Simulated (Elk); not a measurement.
An Elk run on HfPt with settings drawn from a wide range, so not all are converged; totals and levels move with the basis, and no second program has checked them. Computed with DFT, Wu-Cohen GGA, all-electron APW+lo, Dirac cores, scalar-relativistic bands (Elk 11.2.3 with local patches). Elk's input is in atomic units.

Command: `OMP_NUM_THREADS=1 elk` The run took about 42 s on 1 thread of a shared machine.

```
tasks
  0
  110
  115
  10

xctype
  26

rgkmax
  7

gmaxvr
  12

lmaxapw
  10

lmaxo
  8

lmaxi
  2

nrmtscf
  2

nempty
  4

epspot
  1e-06

epsengy
  0.0001

maxscl
  60

swidth
  0.001

stype
  1

lradstp
  4

mixtype
  3

hmaxvr
  4

nxlo
  1

tforce
  .false.

lorbcnd
  .true.

sppath
  './'

avec
  6.26242649226 0.00000000000 0.00000000000
  0.00000000000 6.26242649226 0.00000000000
  0.00000000000 0.00000000000 6.26242649226

atoms
  2
  'Hf.in'
  1
  0.000000000000 0.000000000000 0.000000000000   0.000 0.000 0.000
  'Pt.in'
  1
  0.500000000000 0.500000000000 0.500000000000   0.000 0.000 0.000

ngridk
  5 5 5

wplot
  120 100 1
  -0.55 0.3
```

Muffin-tin radii in the species files: Pt 1.94, Hf 1.94 bohr.

The cell comes from COD entry 1522741, which wasn't checked; take it as a given geometry. The listed cell was then made from it by scaling, straining or moving an atom.

Spin–orbit coupling is left out, though it moves levels of the heavy atoms by tenths of an eV or more.

Question: What does the run give?

Answer: It converged; total energy -33542.2209 Ha, charge error 0.0131 e; sphere charges Hf1 67.98, Pt2 74.16 e; gap none; Hf1 core levels 1s 65191.5, 2s 11138.0, 2p1/2 10637.9, 2p3/2 9445.8, 3s 2533.9, 3p1/2 2312.2, 3p3/2 2056.7, 3d3/2 1681.2, 3d5/2 1625.5, 4s 506.6, 4p1/2 415.8, 4p3/2 357.3, 4d3/2 208.0, 4d5/2 197.3 eV below the Fermi level; 17 SCF iterations.
